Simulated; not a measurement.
Input for the program (plane-wave DFT, PAW):

```yaml
crystal:
  lattice:
    - [2.2172242904, -1.476197314, -0.0321859938]
    - [2.2172242904, 1.476197314, -0.0321859938]
    - [-0.4890056996, 0.0, 4.4267795608]
  atoms:
    - { symbol: V, position: [0.7702570565, 0.7702570565, 0.7321370904] }
    - { symbol: V, position: [0.2297429435, 0.2297429435, 0.2678629096] }
    - { symbol: H, position: [0.5, 0.5, 0.0] }
basis:
  ecutwfc: 420
kpoints:
  mp_grid: { grid: [18, 18, 10] }
  band_path:
    path:
      - [[0.0, 0.0, 0.0], [-0.36253069, 0.36253069, 0.0]]
      - [[-0.63746931, -0.36253069, 0.0], [-0.5, -0.5, 0.0], [0.0, 0.0, 0.0], [-0.5, -0.5, 0.5], [-0.65138811, -0.34861189, 0.5]]
      - [[-0.34861189, 0.34861189, 0.5], [0.0, 0.0, 0.5], [0.0, 0.0, 0.0]]
      - [[-0.5, 0.0, 0.5], [0.0, 0.0, 0.0], [-0.5, 0.0, 0.0]]
    npoints: 14
hamiltonian:
  xc: lda
scf:
  occupations: { method: gaussian, width: 0.1 }
output:
  forces: true
  stress: true
  eigenvalues: true
  populations: true
  dos: { projected: true, de: 0.02, nscf_kmesh: { grid: [27, 27, 15] } }
  bader: true
```

It can be run as
```bash
dft run input.yaml --threads 1 --pin off --backend cpu --events-out ev --progress --plain --runs-dir out  # memory cap (--max-ram) not shown
```

The calculation used DFT LDA, scalar-relativistic, plane waves, PAW.

Part of what the program printed, abridged:

```
Pseudopotentials: kind: paw
Pseudopotential: V, paw, valence charge 13, recommended cutoff 420 eV (normal)
Pseudopotential: H, paw, valence charge 1, recommended cutoff 420 eV (normal)
Functional definition: SPW92
Crystal: 3 atoms, lattice volume = 28.932 Å³
Basis set: ecut = 420 eV, 569 PW (Γ)
Bands: 18, of which v1, the nominal top of the filled ones, is band 14 counted from 1 (13 counted from 0)
Symmetry: 4 space group operations
Space group: C2/m (ITA 12), of the structure as read, at distance tolerance 3.1e-5 Å
k-points: 866 of 3240
Initial density: superposition of atomic densities (neutral atoms: chi_scale 0, normalization atom), corrected by the library's trained network
Initial wavefunctions: pseudopotential atomic-orbital guess
Functional: x = slater, c = lda
SCF iter   1: F=—  HF=-5737.052800 eV  |F-HF|=—  |Δ(HF+E_count)|=         —  Δρ=8.50e-3  dr2=1.01e-2  ethr=1.77e-3  ⟨swp⟩=3.7  Hψ=55484  notcnv=0
SCF iter   2: F=—  HF=-5737.050802 eV  |F-HF|=—  |Δ(HF+E_count)|=   2.00e-3  Δρ=4.58e-3  dr2=3.28e-3  ethr=3.73e-5  ⟨swp⟩=1.0  Hψ=22516  notcnv=0
SCF iter   3: F=—  HF=-5737.050061 eV  |F-HF|=—  |Δ(HF+E_count)|=   7.41e-4  Δρ=1.34e-3  dr2=5.22e-4  ethr=1.22e-5  ⟨swp⟩=2.0  Hψ=20111  notcnv=0
SCF iter   4: F=—  HF=-5737.049906 eV  |F-HF|=—  |Δ(HF+E_count)|=   1.55e-4  Δρ=2.25e-4  dr2=2.73e-5  ethr=1.93e-6  ⟨swp⟩=2.6  Hψ=25660  notcnv=0
SCF iter   5: F=—  HF=-5737.049898 eV  |F-HF|=—  |Δ(HF+E_count)|=   7.91e-6  Δρ=1.01e-4  dr2=2.27e-6  ethr=1.01e-7  ⟨swp⟩=2.0  Hψ=20616  notcnv=0
SCF iter   6: F=-5737.049898 eV  HF=-5737.049898 eV  |F-HF|=4.20e-8  |Δ(HF+E_count)|=   7.46e-8  Δρ=2.61e-5  dr2=8.51e-8  ethr=3.70e-10  ⟨swp⟩=2.9  Hψ=54164  notcnv=0
SCF 1 converged in 6 iterations: F = -5737.049898 eV  dr2 = 8.51e-8
SCF converged after 6 iterations
Free energy (F): -5737.049898 eV
Harris-Foulkes:  -5737.049898 eV  (|F-HF|=4.20e-8)
Internal energy: -5737.038394 eV  (E = F + TS)
E sigma→0 (E₀):  -5737.044146 eV
Entropy (-TS):   -0.011504 eV (-3.835 meV/atom)
Fermi energy:    15.704490 eV
--- Per-component energies (eV) ---
  E_band       = -303.484637
  E_kinetic    = 687.176361
  E_local      = -1855.123173  (includes V_loc(G=0)·N_el)
  E_nonlocal   = -80.869452
  E_hartree    = 842.710918
  E_xc         = -268.446501
  E_vxc        = -342.533149  (∫ρ·V_xc dr)
  E_paw        = -2123.508931  (= ΣΔE_a)
  E_vpaw       = -397.543382  (= ΣTr[D̂ρ^β])
  E_aug_tail   = -0.000697  (compensation charges beyond the density's cutoff)
  E_ewald      = -2939.669219
  E_core_change = 0.692300  (= ΣΔE_core)
  E_smearing   = -0.011504  (= −TS)
--- Forces (eV/Å), atoms counted from 1 ---
  atom   1  V     -0.00648815     0.00000000    -0.12829441
  atom   2  V      0.00648815     0.00000000     0.12829441
  atom   3  H      0.00000000     0.00000000     0.00000000
--- Stress (GPa, compression-positive) ---
      -12.464436       0.000000       0.184784
        0.000000     -12.062137       0.000000
        0.184810       0.000000     -12.458599
  P = ⅓ Tr σ = -12.3284 GPa (-123.284 kbar)
--- Band table (eV; the first three rows and the last of 866) ---
  k-point 0: bands = ["-47.5872", "-47.4119", "-22.1146", "-21.5062", "-21.3163", "-21.3048", "-21.2865", "-21.2708", "6.5795", "12.3125", "14.3048", "14.7093", "15.7265", "15.8560", "16.3435", "16.9747", "17.2485", "17.8437"]
  k-point 1: bands = ["-47.5839", "-47.4153", "-22.0972", "-21.5026", "-21.3272", "-21.3053", "-21.2940", "-21.2746", "6.6439", "12.2160", "14.2680", "14.7325", "15.7524", "15.8587", "16.3384", "16.9941", "17.2280", "17.8093"]
  k-point 2: bands = ["-47.5746", "-47.4248", "-22.0472", "-21.4925", "-21.3742", "-21.3111", "-21.2949", "-21.2850", "6.8245", "11.9299", "14.2175", "14.8019", "15.7813", "15.8625", "16.3710", "17.0181", "17.1933", "17.7188"]
  k-point 865: bands = ["-47.4057", "-47.3288", "-22.0176", "-21.9224", "-21.7258", "-21.6890", "-21.5455", "-21.4475", "9.5478", "13.1592", "13.6673", "13.8509", "16.0039", "16.2022", "16.6632", "16.8768", "18.9606", "19.2097"]
--- Löwdin populations: 3 sites ---
  site symbol q [e]
     0      V     12.7588
     1      V     12.7588
     2      H      1.2197
  spilling = 0.009729 (of n_electrons = 27.000000)
--- Bader charges: 3 sites ---
  site symbol charge [e]  shift [e]
     0      V      0.3038     0.0003
     1      V      0.3037     0.0003
     2      H     -0.6075     0.0006
  estimated error of the sums over rays = 5.2e-4 e
```

The calculation finished and met its thresholds.

The LDA single point behind this (3 atoms in its input) needed 64 s of wall time on one thread (processor not recorded). The program was a development build.
